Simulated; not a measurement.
The geometry is COD entry 1537129, unchecked; take it as a test cell. The listed cell was then made from it by scaling, straining or moving an atom.

An input for CsO2: DFT, PBEsol, all-electron LAPW, scalar-relativistic.

Command: `dft run input.yaml --threads 1 --pin off --max-ram 4096MiB --backend cpu --events-out ev --progress --plain --runs-dir out` The run took 8.4 min on 1 thread of Arm Neoverse V1 (shared host), peak memory 3.6 GiB.

```yaml
crystal:
  lattice:
    - [-2.260885, 2.260885, 3.675]
    - [2.260885, -2.260885, 3.675]
    - [2.260885, 2.260885, -3.675]
  atoms:
    - { symbol: Cs, position: [0.0, 0.0, 0.0] }
    - { symbol: O, position: [0.4189, 0.4189, 0.0] }
    - { symbol: O, position: [0.5811, 0.5811, 0.0] }
kpoints:
  mp_grid: { grid: [8, 8, 8] }
  band_path:
    path:
      - [0.0, 0.0, 0.0]
      - [0.0, 0.0, 0.5]
      - [0.25, 0.25, 0.25]
      - [0.0, 0.5, 0.0]
      - [0.0, 0.0, 0.0]
      - [0.5, 0.5, -0.5]
      - [0.3446198525, 0.6553801475, -0.3446198525]
      - [-0.3446198525, 0.3446198525, 0.3446198525]
      - [0.0, 0.0, 0.0]
    npoints: 5
scf:
  occupations: { method: fermi_dirac, width: 0.03 }
hamiltonian:
  xc: pbesol
  pseudopotentials: { kind: all_electron, lapw: { basis_error: 0.0005 } }
output:
  forces: true
  stress: true
  eigenvalues: true
```

Set-up and iterations as logged by the program (the results part is left out, to be predicted):

```
LAPW: plane waves up to 16.089 Å⁻¹, error target 5.0e-4 eV per atom; small_component_spin mean_spin; O in spheres of 0.596 Å, 8 of its electrons in bands, Dirac shells []; Cs in spheres of 0.802 Å, 45 of its electrons in bands, Dirac shells []
Engine: dft
Pseudopotentials: kind: all_electron
Pseudopotential: Cs, LAPW, valence charge 45, Koelling and Harmon's equation, gaussian nucleus
Pseudopotential: O, LAPW, valence charge 8, Koelling and Harmon's equation, gaussian nucleus
Functional definition: PBEsol
  exchange = pbesol_x
  correlation = pbesol_c
Crystal: 3 atoms, lattice volume = 75.141 Å³
Basis set: ecut = 986.2868556113607 eV, 5271 PW (Γ), FFT grids on a1+a3, a2+a3, a3, exchange–correlation at level 2
Bands: 37, of which v1, the nominal top of the filled ones, is band 31 counted from 1 (30 counted from 0)
Symmetry: 16 space group operations
Space group: I4/mmm (ITA 139), of the structure as read, at distance tolerance 4.2e-5 Å
k-points: 59 of 512
Non-local potential: Cs, projectors of the file, none
Non-local potential: O, projectors of the file, none
Initial density: superposition of atomic densities (chi_scale 0.1, normalization cell, long waves kept (reshape's long-wave potential 0.00 eV rms))
Initial wavefunctions: plane waves of lowest kinetic energy (no species holds an atomic orbital)
Functional: x = pbesol(κ = 0.804, μ = 0.12345679012345678), c = pbesol(β = 0.046)
iter 1 solved again at ethr=4.84e-3 eV; its pass at ethr=1.00e-1 eV (dr2=2.95e0 eV) is discarded
SCF iter   1: F=—  HF=-215882.227317 eV  |F-HF|=—  |Δ(HF+E_count)|=         —  Δρ=6.45e-2  dr2=2.96e0  ethr=4.84e-3  ⟨swp⟩=2.2  Hψ=13976  notcnv=0
SCF iter   2: F=—  HF=-215880.732629 eV  |F-HF|=—  |Δ(HF+E_count)|=    1.49e0  Δρ=8.04e-2  dr2=1.09e0  ethr=4.84e-3  ⟨swp⟩=3.0  Hψ=6324  notcnv=0
SCF iter   3: F=—  HF=-215881.010685 eV  |F-HF|=—  |Δ(HF+E_count)|=   2.78e-1  Δρ=1.83e-1  dr2=1.95e0  ethr=1.78e-3  ⟨swp⟩=3.0  Hψ=6879  notcnv=0
SCF iter   4: F=—  HF=-215881.159535 eV  |F-HF|=—  |Δ(HF+E_count)|=   1.49e-1  Δρ=2.11e-1  dr2=2.54e0  ethr=1.78e-3  ⟨swp⟩=2.0  Hψ=5607  notcnv=0
SCF iter   5: F=—  HF=-215880.714758 eV  |F-HF|=—  |Δ(HF+E_count)|=   4.45e-1  Δρ=1.47e-1  dr2=1.09e0  ethr=1.78e-3  ⟨swp⟩=3.0  Hψ=5719  notcnv=0
SCF iter   6: F=—  HF=-215880.569497 eV  |F-HF|=—  |Δ(HF+E_count)|=   1.45e-1  Δρ=9.59e-2  dr2=4.40e-1  ethr=1.78e-3  ⟨swp⟩=3.0  Hψ=5698  notcnv=0
SCF iter   7: F=—  HF=-215880.759438 eV  |F-HF|=—  |Δ(HF+E_count)|=   1.90e-1  Δρ=1.49e-1  dr2=1.14e0  ethr=7.21e-4  ⟨swp⟩=3.0  Hψ=6607  notcnv=0  recentre
SCF iter   8: F=—  HF=-215880.864750 eV  |F-HF|=—  |Δ(HF+E_count)|=   1.05e-1  Δρ=2.92e-2  dr2=5.93e-2  ethr=7.21e-4  ⟨swp⟩=3.7  Hψ=6489  notcnv=0  defer=1
SCF iter   9: F=—  HF=-215881.025428 eV  |F-HF|=—  |Δ(HF+E_count)|=         —  Δρ=9.95e-3  dr2=8.27e-3  ethr=9.71e-5  ⟨swp⟩=3.1  Hψ=6886  notcnv=0  defer=1
the basis was enlarged: its passes take 113.5 KiB over the memory plan, 1 of 1 planned eigensolver slots
iter 10 solved again at ethr=2.72e-7 eV; its pass at ethr=1.36e-5 eV (dr2=1.66e-4 eV) is discarded
SCF iter  10: F=—  HF=-215881.050375 eV  |F-HF|=—  |Δ(HF+E_count)|=   2.49e-2  Δρ=1.15e-3  dr2=1.67e-4  ethr=2.72e-7  ⟨swp⟩=2.4  Hψ=11016  notcnv=0
SCF iter  11: F=—  HF=-215881.049342 eV  |F-HF|=—  |Δ(HF+E_count)|=   1.03e-3  Δρ=2.34e-3  dr2=3.36e-4  ethr=2.72e-7  ⟨swp⟩=3.0  Hψ=6314  notcnv=0
SCF iter  12: F=—  HF=-215881.050479 eV  |F-HF|=—  |Δ(HF+E_count)|=   1.14e-3  Δρ=1.16e-3  dr2=8.98e-5  ethr=2.72e-7  ⟨swp⟩=3.0  Hψ=5974  notcnv=0
SCF iter  13: F=—  HF=-215881.050789 eV  |F-HF|=—  |Δ(HF+E_count)|=   3.10e-4  Δρ=3.34e-4  dr2=8.49e-6  ethr=1.47e-7  ⟨swp⟩=3.0  Hψ=5934  notcnv=0
SCF iter  14: F=—  HF=-215881.050813 eV  |F-HF|=—  |Δ(HF+E_count)|=   2.35e-5  Δρ=9.21e-5  dr2=7.51e-7  ethr=1.39e-8  ⟨swp⟩=3.0  Hψ=6039  notcnv=0
SCF iter  15: F=-215881.050814 eV  HF=-215881.050814 eV  |F-HF|=9.69e-8  |Δ(HF+E_count)|=   1.52e-6  Δρ=1.55e-5  dr2=2.35e-8  ethr=1.23e-9  ⟨swp⟩=3.0  Hψ=6167  notcnv=0
```

What pressure will this run report?

5.17 GPa (positive in compression).

How large will the largest force be?

8.825 eV/Å.

Is there a band gap?

none: with an odd electron count and no spin polarisation the bands can't all be full, a metal in this set-up (in compounds, spin order or a distortion in a larger cell can open a gap).
